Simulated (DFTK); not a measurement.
# HfS2: single point with WC

The system is HfS2.

```
Hf S
1.0
     3.63966    0.00000    0.00000
    -1.81983    3.15204    0.00000
     0.00000    0.00000    6.05556
Hf S
1 2
Cartesian
  0.0000 0.0000 0.0000
  0.0000 2.1014 1.4294
  1.8198 1.0507 4.6262
```

The cell is a database's computed one.

```yaml
Program: DFTK 0.8.2
Task: single point
Functional: WC
Potentials_or_basis: SG15 1.2 (PBE)
Cutoff: 1225 eV
k_mesh: 7 × 7 × 4
Occupations: fermi-dirac, width 0.05 eV
Spin: no spin polarisation
```

```yaml
Pressure: -0.8 GPa
Largest_force: 0.058 eV/Å
Band_gap_on_the_k_mesh: 1.15 eV, indirect (least direct gap 1.84 eV)
```

Forces on the atoms (eV/Å):
```
Hf   0.000  0.000  0.000
S    0.000  0.000  0.058
S    0.000  0.000 -0.058
```

Stress tensor (GPa, compression positive):
```
-1.27  0.00  0.00
 0.00 -1.27  0.00
 0.00  0.00  0.20
```

Levels at points of the mesh, in eV from the valence-band top:
```csv
k point,band 15,band 16,band 17,band 18,band 19,band 20,band 21,band 22,band 23,band 24
"(0.00, 0.00, 0.00)",-2.77,-2.77,-0.05,-0.02,-0.02,1.96,1.96,2.63,5.34,5.60
"(0.00, 0.00, -0.50)",-2.74,-2.74,-1.62,-0.11,-0.11,1.93,1.93,2.88,5.92,5.92
```

Wall time 7.8 min on 1 thread of Intel(R) Xeon(R) Platinum 8259CL CPU @ 2.50GHz (Skylake/Cascade Lake) (shared host), peak memory 2.1 GiB.

The gap isn't set beside the measured one, since this odd mesh misses points on the zone boundary.

Caveat: the potentials were made for another functional, which shifts forces and pressure; spin-orbit coupling is left out, which moves the levels of the heavy elements; an odd mesh through Γ misses points on the zone boundary, where band edges often lie; this functional lacks dispersion, which binds the layers, so the pressure and a relaxed spacing across them are unreliable.
